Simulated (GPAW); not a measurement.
# PbO2 (Fm-3m) in GPAW: settings compared

One crystal, PbO2, is run at these levels: rSCAN, PBEsol, BLYP+D3(BJ); tasks: equation of state, band structure.

All numbers are computed with GPAW 26.7.0; they aren't measurements. Logs are shortened: lines on timing, memory, paths and dates and some standing lists are left out, and cuts for length are marked. The log counts tension as positive stress, the text compression.

**1. Starting point**

It takes space group Fm-3m (No. 225, cubic). The conventional cell has a = 5.404 Å, b = 5.404 Å, c = 5.404 Å, α = 90.00°, β = 90.00°, γ = 90.00°. Pb (site symmetry m-3m) has 8 O at 2.34 Å as nearest neighbours. O (site symmetry -43m) is surrounded by 4 Pb at 2.34 Å.

The cell comes from a database or a generator and needn't be the stable form of this composition.

**2. Equation of state, rSCAN, collinear spin, ferromagnetic start**

File run.py:

```python
from ase.eos import EquationOfState
from ase.io import Trajectory, read
from ase.units import GPa
from gpaw import GPAW, PW, setup_paths

setup_paths.insert(0, '.')

atoms = read('PbO2.xyz')
atoms.set_initial_magnetic_moments([0.5, 0.0, 0.0])

traj = Trajectory('eos.traj', 'w')
volumes, energies = [], []
for x in [0.94, 0.96, 0.98, 1.0, 1.02, 1.04, 1.06]:
    a = atoms.copy()
    a.set_cell(atoms.cell * x**(1 / 3), scale_atoms=True)
    calc = GPAW(mode=PW(800),
                xc='MGGA_X_RSCAN+MGGA_C_RSCAN',
                kpts={'size': (5, 5, 5), 'gamma': True},
                occupations={'name': 'fermi-dirac', 'width': 0.05},
                setups={'O': 'jth', 'Pb': 'jth'},
                nbands=-11,
                convergence={'density': 1e-05, 'energy': 1e-05},
                maxiter=150,
                txt=f'eos-{x:.2f}.txt')
    a.calc = calc
    energies.append(a.get_potential_energy(force_consistent=True))
    volumes.append(a.get_volume())
    p = -a.get_stress()[:3].mean() / GPa
    calc.write(f'eos-{x:.2f}.gpw')
    traj.write(a)
    print(f'{x:.2f} {volumes[-1]:10.4f} A^3 {energies[-1]:14.6f} eV {p:9.3f} GPa', flush=True)

v0, e0, B = EquationOfState(volumes, energies, eos='birchmurnaghan').fit()
print(f'V0 = {v0:.4f} A^3, E0 = {e0:.6f} eV, B0 = {B / GPa:.2f} GPa')
```

File PbO2.xyz:

```xyz
3
Lattice="0.0000000000 2.7019920000 2.7019920000 2.7019920000 0.0000000000 2.7019920000 2.7019920000 2.7019920000 0.0000000000" Properties=species:S:1:pos:R:3 pbc="T T T"
Pb     0.0000000000      0.0000000000      0.0000000000
O      4.0529880000      4.0529880000      4.0529880000
O      1.3509960000      1.3509960000      1.3509960000
```

Potentials or basis: JTH PAW 2.0, PBE, pw.

Command:

```
OMP_NUM_THREADS=1 python run.py
```

Output:

```text
__  _  _
 | _ |_)|_||  |
 |__||  | ||/\| - 26.7.0

Input parameters:
  mode=PW(ecut=800.0),
  convergence={'density': 1e-05, 'energy': 1e-05},
  kpts=MonkhorstPack(size=(5, 5, 5), gamma=True),
  maxiter=150,
  nbands=-11,
  occupations=Occupations(name='fermi-dirac', width=0.05),
  setups={'O': 'jth', 'Pb': 'jth'},
  xc=XC(name='MGGA_X_RSCAN+MGGA_C_RSCAN')

Diagonalizing LCAO Hamiltonian
Converting LCAO to pw mode

                    O

           O

       Pb

Atoms  # Å, Bohr magnetons
|   | symbol |        x |        y |        z |    initial magnetic moments |
|---|--------|----------|----------|----------|-----------------------------|
| 0 |     Pb | 0.000000 | 0.000000 | 0.000000 | ( 0.0000,  0.0000,  0.5000) |
| 1 |      O | 3.970251 | 3.970251 | 3.970251 | ( 0.0000,  0.0000,  0.0000) |
| 2 |      O | 1.323417 | 1.323417 | 1.323417 | ( 0.0000,  0.0000,  0.0000) |

Unit cell  # Å
| periodic |        x |        y |        z |  lengths |    angles |
|----------|----------|----------|----------|----------|-----------|
|      yes | 0.000000 | 2.646834 | 2.646834 | 3.743188 | 60.000000 |
|      yes | 2.646834 | 0.000000 | 2.646834 | 3.743188 | 60.000000 |
|      yes | 2.646834 | 2.646834 | 0.000000 | 3.743188 | 60.000000 |

Number of symmetries: 48
Symmetry operations  # r_c * U_cc + t_c -> r_c
|    | kind |            matrix            |
|----|------|------------------------------|
|  0 |  σ   |  1, 0, 0,  1, 0,-1,  1,-1, 0 |
|  1 |  C2  |  1, 0, 0,  1,-1, 0,  1, 0,-1 |
|  2 |  E   |  1, 0, 0,  0, 1, 0,  0, 0, 1 |
|  3 |  σ   |  1, 0, 0,  0, 0, 1,  0, 1, 0 |
|  4 |  C4  |  1, 0,-1,  1, 0, 0,  1,-1, 0 |
|  5 |  S6  |  1, 0,-1,  1,-1, 0,  1, 0, 0 |
|  6 |  σ   |  1, 0,-1,  0, 1,-1,  0, 0,-1 |
|  7 |  C3  |  1, 0,-1,  0, 0,-1,  0, 1,-1 |
|  8 |  S6  |  1,-1, 0,  1, 0, 0,  1, 0,-1 |
|  9 |  C4  |  1,-1, 0,  1, 0,-1,  1, 0, 0 |
| 10 |  C3  |  1,-1, 0,  0,-1, 1,  0,-1, 0 |
| 11 |  σ   |  1,-1, 0,  0,-1, 0,  0,-1, 1 |
| 12 |  σ   |  0, 1, 0,  1, 0, 0,  0, 0, 1 |
| 13 |  C4  |  0, 1, 0,  0, 1,-1, -1, 1, 0 |
| 14 |  C3  |  0, 1, 0,  0, 0, 1,  1, 0, 0 |
| 15 |  S6  |  0, 1, 0, -1, 1, 0,  0, 1,-1 |
| 16 |  C2  |  0, 1,-1,  1, 0,-1,  0, 0,-1 |
| 17 |  σ   |  0, 1,-1,  0, 1, 0, -1, 1, 0 |
| 18 |  S4  |  0, 1,-1,  0, 0,-1,  1, 0,-1 |
| 19 |  C4  |  0, 1,-1, -1, 1, 0,  0, 1, 0 |
| 20 |  C3  |  0, 0, 1,  1, 0, 0,  0, 1, 0 |
| 21 |  σ   |  0, 0, 1,  0, 1, 0,  1, 0, 0 |
| 22 |  S6  |  0, 0, 1,  0,-1, 1, -1, 0, 1 |
| 23 |  C4  |  0, 0, 1, -1, 0, 1,  0,-1, 1 |
| 24 |  S4  |  0, 0,-1,  1, 0,-1,  0, 1,-1 |
| 25 |  C3  |  0, 0,-1,  0, 1,-1,  1, 0,-1 |
| 26 |  C2  |  0, 0,-1,  0,-1, 0, -1, 0, 0 |
| 27 |  S6  |  0, 0,-1, -1, 0, 0,  0,-1, 0 |
| 28 |  S4  |  0,-1, 1,  1,-1, 0,  0,-1, 0 |
| 29 |  C4  |  0,-1, 1,  0, 0, 1, -1, 0, 1 |
| 30 |  C2  |  0,-1, 1,  0,-1, 0,  1,-1, 0 |
| 31 |  σ   |  0,-1, 1, -1, 0, 1,  0, 0, 1 |
| 32 |  C3  |  0,-1, 0,  1,-1, 0,  0,-1, 1 |
| 33 |  S6  |  0,-1, 0,  0, 0,-1, -1, 0, 0 |
| 34 |  S4  |  0,-1, 0,  0,-1, 1,  1,-1, 0 |
| 35 |  C2  |  0,-1, 0, -1, 0, 0,  0, 0,-1 |
| 36 |  C2  | -1, 1, 0,  0, 1, 0,  0, 1,-1 |
| 37 |  S6  | -1, 1, 0,  0, 1,-1,  0, 1, 0 |
| 38 |  S4  | -1, 1, 0, -1, 0, 1, -1, 0, 0 |
| 39 |  C3  | -1, 1, 0, -1, 0, 0, -1, 0, 1 |
| 40 |  S6  | -1, 0, 1,  0, 0, 1,  0,-1, 1 |
| 41 |  C2  | -1, 0, 1,  0,-1, 1,  0, 0, 1 |
| 42 |  C3  | -1, 0, 1, -1, 1, 0, -1, 0, 0 |
| 43 |  S4  | -1, 0, 1, -1, 0, 0, -1, 1, 0 |
| 44 |  C2  | -1, 0, 0,  0, 0,-1,  0,-1, 0 |
| 45 |  i   | -1, 0, 0,  0,-1, 0,  0, 0,-1 |
| 46 |  σ   | -1, 0, 0, -1, 1, 0, -1, 0, 1 |
| 47 |  C2  | -1, 0, 0, -1, 0, 1, -1, 1, 0 |

BZ-sampling:
  Number of BZ points: 125
  Number of IBZ points: 10

  Monkhorst-Pack size: [5, 5, 5]
  Monkhorst-Pack shift: [0, 0, 0]

K-points  # in reciprocal-cell coordinates
|   |                                coordinates |     weight |
|---|--------------------------------------------|------------|
| 0 | (  0.00000000,   0.00000000,   0.00000000) | 0.00800000 |
| 1 | (  0.20000000,   0.20000000,   0.00000000) | 0.04800000 |
| 2 | (  0.20000000,   0.20000000,   0.20000000) | 0.06400000 |
| 3 | (  0.40000000,   0.20000000,  -0.20000000) | 0.19200000 |
| 4 | (  0.40000000,   0.20000000,   0.20000000) | 0.09600000 |
| 5 | (  0.40000000,   0.40000000,  -0.40000000) | 0.19200000 |
| 6 | (  0.40000000,   0.40000000,  -0.20000000) | 0.09600000 |
| 7 | (  0.40000000,   0.40000000,   0.00000000) | 0.04800000 |
| 8 | (  0.40000000,   0.40000000,   0.20000000) | 0.19200000 |
| 9 | (  0.40000000,   0.40000000,   0.40000000) | 0.06400000 |

Plane wave coefficients: 1924
Cutoff: 800.0 eV

Spin-components: 2 (collinear spins)
Bands:           24
Projectors:      14
Spin-degeneracy: 1
Datatype:        complex128

Density:
  Valence electrons: 26.0
  Components: 2
  Grid points: [25 25 25]
  Charge: 0.0  # |e|

Potential:
  Grid points: [25 25 25]

species:
  Pb:
    name:    Lead
    Z:       82.0
    valence: 14
    core:    68
    charge:  0.0  # [|e|]
    compensation charges:
      type: bessel
      rc: 1.06  # [Å]
      lmax: 2
    cutoffs:
      filter: 1.27  # [Å]
      core: 2.46  # [Å]
    projectors
    | kind |    occ | energy [eV] | rcut [Å] |
    |------|--------|-------------|----------|
    |   6s |  2.000 |     -12.040 |    1.063 |
    |    s |        |      40.817 |    1.006 |
    |   6p |  2.000 |      -3.498 |    1.171 |
    |    p |        |      61.226 |    1.171 |
    |   5d | 10.000 |     -21.177 |    1.271 |
    |    d |        |      25.851 |    1.271 |

    Using partial waves for Pb as LCAO basis

  O:
    name:    Oxygen
    Z:       8.0
    valence: 6
    core:    2
    charge:  0.0  # [|e|]
    compensation charges:
      type: sinc
      rc: 0.64  # [Å]
      lmax: 2
    cutoffs:
      filter: 0.75  # [Å]
      core: 0.85  # [Å]
    projectors
    | kind |    occ | energy [eV] | rcut [Å] |
    |------|--------|-------------|----------|
    |   2s |  2.000 |     -23.962 |    0.749 |
    |    s |        |      27.211 |    0.749 |
    |   2p |  4.000 |      -9.031 |    0.749 |
    |    p |        |      27.211 |    0.749 |

    Using partial waves for O as LCAO basis

Reference energy: -572307.466007  # eV

eigensolver:
  PPCG
  Converge bands: occupied
  niter=2

density mixing:
  MSR1-Mixer
  Pratt-step length: 0.05
  Maximum mixing coefficient: 0.75
  Old densities: 10
  SVD Regularization: 0.005
  Good broyden scale: 1.0
  Trust region scale: 1.0
  Backstep threshold: 4.0
  History deletion threshold: 6.0
  Fourier metric: weight=20.0, sigma=0.015

occupation numbers:
  Fermi-Dirac:
    width: 0.0500  # eV

poisson solver:
  ecut: 6400.0  # eV

xc functional:
  name: MGGA_X_RSCAN+MGGA_C_RSCAN with 2 nearest neighbor stencil

convergence criteria:
- Maximum integral of absolute [dens]ity change: 1e-05 electrons / valence electron
- Maximum [total energy] change in last 3 cyles: 1e-05 eV / valence electron
- Maximum integral of absolute [eigenst]ate change: 4e-08 eV^2 / valence electron
maximum number of iterations: 150

SCF iterations
|iter     | |      energy | eigst |  dens |  magmom |
|---------|-|-------------|-------|-------|---------|
|iter:   1| |  -93.998995 | -0.16 |       |  +0.4864|
|iter:   2| |  -81.073822 | -1.12 | -0.84 |  +0.4624|
|iter:   3| |  -79.439452 | -0.30 | -0.89 |  +0.2550|
|iter:   4| |  -79.458379 | -1.75 | -1.36 |  +0.1276|
|iter:   5| |  -79.476920 | -2.25 | -1.67 |  +0.0130|
|iter:   6| |  -79.477859 | -3.79 | -2.40 |  -0.0012|
|iter:   7| |  -79.478017 | -5.08 | -2.83 |  -0.0035|
|iter:   8| |  -79.478049c| -5.33 | -3.26 |  -0.0016|
|iter:   9| |  -79.478051c| -6.79 | -3.88 |  -0.0006|
|iter:  10| |  -79.478052c| -7.13 | -4.27 |  +0.0000|
|iter:  11| |  -79.478052c| -8.23c| -5.27c|  -0.0000|

Converged in 11 steps
Energy contributions relative to reference atoms: (reference = -572307.466007)

Energy contributions:
  Kinetic:          51.079480
  Coulomb:         -43.672945
  Zero:             -0.159171
  External:          0.000000
  Xc:              -86.723568
  Entropy:          -0.003695
  Spinorbit:         0.000000
  ----------------------------
  Free energy:     -79.479899
  Extrapolated:    -79.478052

dipole moment: (-19.351104, -19.351104, -19.351104)  # |e|*Ang

Total magnetic moment: (0.000000, 0.000000, -0.000006)

Local magnetic moments
|        x |        y |         z |
|----------|----------|-----------|
| 0.000000 | 0.000000 |  0.000003 |  # Pb   0
| 0.000000 | 0.000000 | -0.000014 |  # O    1
| 0.000000 | 0.000000 | -0.000014 |  # O    2

Fermi level: 5.888
Eigenvalues  # (at kpt = [0.000, 0.000, 0.000])
| band index |      eig [eV] | occ [0-1] |      eig [eV] | occ [0-1] |
|------------|---------------|-----------|---------------|-----------|
|          0 |       -14.038 |     1.000 |       -14.038 |     1.000 |
|        ... |               |           |               |           |
|          6 |       -10.121 |     1.000 |       -10.121 |     1.000 |
|          7 |         3.785 |     1.000 |         3.785 |     1.000 |
|          8 |         3.785 |     1.000 |         3.785 |     1.000 |
|          9 |         3.785 |     1.000 |         3.785 |     1.000 |
|         10 |         3.938 |     1.000 |         3.938 |     1.000 |
|         11 |         4.531 |     1.000 |         4.531 |     1.000 |
[... 8 lines left out ...]
|         20 |        27.799 |     0.000 |        27.799 |     0.000 |
|         21 |        27.799 |     0.000 |        27.799 |     0.000 |
|        ... |               |           |               |           |
|         23 |        29.969 |     0.000 |        29.969 |     0.000 |

No gap
No difference between direct/indirect transitions

Stress tensor  # eV/Ang^3
|         x |         y |         z |
|-----------|-----------|-----------|
| -0.011625 |  0.000000 | -0.000000 |
|  0.000000 | -0.011625 |  0.000000 |
| -0.000000 |  0.000000 | -0.011625 |

# Writing to eos-0.94.gpw (mode='')
```

It took 9.3 min on 1 thread of Arm Neoverse V1, shared host; peak memory 1.6 GiB.

What came out:

```yaml
Equilibrium_volume: "12.54 Å³/atom (rough: see the caveat)"
Bulk_modulus: 163 GPa (rough)
```

Energy against volume, from the lowest point:
| volume (Å³/atom) | energy (meV/atom) |
| --- | --- |
| 12.362 | 1.02 |
| 12.625 | 0.00 |
| 12.888 | 4.23 |
| 13.151 | 13.39 |
| 13.414 | 26.62 |
| 13.677 | 43.62 |
| 13.940 | 63.83 |

Caveat: the k mesh is coarse (spacing up to 0.40 Å⁻¹), so the values aren't converged; the program truncates these outside data sets; the PAW data sets were made with another functional, which shifts forces and pressure a little. The run has no spin-orbit coupling, so splittings on Pb are missing.

**3. Band structure, PBEsol, collinear spin, ferromagnetic start (cell strained at random at fixed volume)**

File run.py:

```python
from ase.dft.bandgap import bandgap
from ase.io import read, write
from ase.units import Bohr, GPa
from gpaw import GPAW, PW, setup_paths
from gpaw.elf import elf_from_dft_calculation

setup_paths.insert(0, '.')

atoms = read('POSCAR')
atoms.set_initial_magnetic_moments([0.5, 0.0, 0.0])

calc = GPAW(mode=PW(800),
            xc='PBEsol',
            kpts={'size': (5, 5, 4), 'gamma': True},
            occupations={'name': 'fermi-dirac', 'width': 0.05},
            nbands=24,
            convergence={'density': 1e-05, 'energy': 1e-05},
            maxiter=150,
            txt='gpaw.txt')
atoms.calc = calc
energy = atoms.get_potential_energy()
forces = atoms.get_forces()
stress = atoms.get_stress()
calc.write('gs.gpw')
write('result.traj', atoms)
print(f'Energy: {energy:.6f} eV')
print('Forces (eV/A):')
print(forces.round(4))
print('Stress (GPa):', (stress / GPa).round(3))
print('Moments:', calc.get_magnetic_moments().round(3))
print('Fermi level:', round(calc.get_fermi_level(), 4), 'eV')
print(f'Gap: {bandgap(calc)[0]:.4f} eV, direct: {bandgap(calc, direct=True)[0]:.4f} eV')

# fields on the real-space grid
write('density.cube', atoms, data=calc.get_pseudo_density() * Bohr**3)
write('potential.cube', atoms, data=calc.get_electrostatic_potential())
write('spin.cube', atoms, data=(calc.get_pseudo_density(spin=0) - calc.get_pseudo_density(spin=1)) * Bohr**3)
write('elf.cube', atoms, data=elf_from_dft_calculation(calc).data)

path = atoms.cell.bandpath('XGY,LGZ,NGM,RG', npoints=100, eps=1e-4)
bs_calc = calc.fixed_density(kpts=path, symmetry='off', nbands=35,
                             convergence={'bands': 'CBM+6.0', 'eigenstates': 1e-6}, txt='bands.txt')
bs = bs_calc.band_structure()
bs.write('bs.json')
print(f'Gap on the path: {bandgap(bs_calc)[0]:.4f} eV')
```

File POSCAR:

```
PbO2
1.0
   -0.0178770000      2.6625800000      2.7539210000
    2.6301690000      0.0227040000      2.7133400000
    2.7073450000      2.6991750000     -0.0544730000
Pb O
1 2
Direct
    0.0000000000      0.0000000000      0.0000000000
    0.7500000000      0.7500000000      0.7500000000
    0.2500000000      0.2500000000      0.2500000000
```

Potentials or basis: PAW data sets generated in the run's folder for this functional, pw.

Command:

```
gpaw-setup -f PBEsol O Pb
OMP_NUM_THREADS=1 python run.py
```

Wall time 3.6 min (1 thread of Arm Neoverse V1, shared host); peak memory 0.57 GiB.

Results (log left out):

```yaml
Free_energy: -17.5194 eV
Pressure: -7.2 GPa
Largest_force: 0.041 eV/Å
Band_gap_along_the_path: none (metal or under the smearing width)
Net_moment: 0.00 μB per cell
```

Forces on the atoms (eV/Å):
```
Pb   0.000  0.000  0.000
O   -0.002 -0.041  0.001
O    0.002  0.041 -0.001
```

Stress tensor (GPa, compression positive):
```
 -4.75   0.07  -0.10
  0.07  -4.02  -0.07
 -0.10  -0.07 -12.84
```

Levels at the corners of the path, in eV from the Fermi level:
Spin up:
| point | band 10 | band 11 | band 12 | band 13 | band 14 | band 15 |
| --- | --- | --- | --- | --- | --- | --- |
| X | -3.02 | -2.73 | -1.52 | -1.47 | 2.50 | 6.86 |
| Γ | -2.06 | -1.92 | -1.62 | -1.21 | -1.05 | 6.33 |
| Y | -2.91 | -2.74 | -1.50 | -1.43 | 2.45 | 6.73 |
| L | -4.58 | -0.38 | -0.21 | -0.11 | 1.45 | 5.86 |
| Γ | -2.06 | -1.92 | -1.62 | -1.21 | -1.05 | 6.33 |
| Z | -2.90 | -2.85 | -1.56 | -1.45 | 2.55 | 6.93 |
| N | -4.61 | -0.39 | -0.24 | -0.09 | 1.49 | 5.85 |
| Γ | -2.06 | -1.92 | -1.62 | -1.21 | -1.05 | 6.33 |
| M | -4.48 | -0.50 | -0.18 | -0.12 | 1.84 | 6.13 |
| R | -3.02 | -2.83 | -1.56 | -1.49 | 2.58 | 7.00 |
| Γ | -2.06 | -1.92 | -1.62 | -1.21 | -1.05 | 6.33 |
Spin down:
```csv
point,band 11,band 12,band 13,band 14,band 15
X,-2.73,-1.52,-1.47,2.50,6.86
Γ,-1.92,-1.62,-1.21,-1.06,6.33
Y,-2.74,-1.50,-1.43,2.45,6.73
L,-0.38,-0.21,-0.11,1.45,5.86
Γ,-1.92,-1.62,-1.21,-1.06,6.33
Z,-2.85,-1.56,-1.45,2.55,6.93
N,-0.39,-0.24,-0.09,1.49,5.85
Γ,-1.92,-1.62,-1.21,-1.06,6.33
M,-0.50,-0.18,-0.12,1.84,6.13
R,-2.83,-1.56,-1.49,2.58,7.00
Γ,-1.92,-1.62,-1.21,-1.06,6.33
```

Caveat: the k mesh is coarse (spacing up to 0.49 Å⁻¹), so the values aren't converged; spin-orbit coupling is left out, which moves the levels of the heavy elements.

[end of part 1 of 2]
